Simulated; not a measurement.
Notes on Ti4AlN3

```
CELL_PARAMETERS angstrom
1.50372 2.60451 0.00000
-1.50372 2.60451 0.00000
0.00000 0.00000 23.52455
ATOMIC_POSITIONS crystal
Al 0.33330 0.33340 0.25000
Al 0.66660 0.66670 0.75000
N 0.00000 0.00000 0.00000
N 0.00000 0.00000 0.50000
Ti 0.00000 0.00000 0.15470
Ti 0.00000 0.00000 0.65470
Ti 0.00000 0.00000 0.34530
Ti 0.00000 0.00000 0.84530
Ti 0.33330 0.33340 0.05420
Ti 0.66660 0.66670 0.55420
Ti 0.33330 0.33340 0.44580
Ti 0.66670 0.66670 0.94580
N 0.66670 0.66660 0.10496
N 0.33340 0.33330 0.60496
N 0.66670 0.66660 0.39504
N 0.33330 0.33330 0.89504
```

Single point with PBE, no spin polarisation. Cutoff 420 eV, PAW datasets, 13×13×2 Γ-centred k mesh, fermi-dirac filling (width 0.1 eV).

Q: What do density and ELF say about some of the short contacts?

A: Ti–N at 2.09 Å: least valence density 0.54 e/Å³ and ELF 0.20 there. Both are smooth PAW fields, read partly inside the augmentation spheres.

Q: Is the cell too large or too small?

A: The pressure is -2.7 GPa (compression positive), so with the atoms held at these fractions the cell would first shrink.

Q: What is the formation energy?

A: -1.46 eV an atom against the elements' usual phases (free molecules for gases, crystals otherwise, with no correction for O₂ or N₂), so it is bound against them; other compounds may still compete. Relaxing would lower it.

Q: Is there a gap?

A: It is a metal, with about 3.1 states/eV a cell as the mean within 0.25 eV of the Fermi level, mostly Ti d (91 %).

Origin: a database entry at a rescaled volume.

Cost: the run behind this (16 atoms in its input) took 58 s (wall time) on one thread (processor not recorded). The program was a development build.
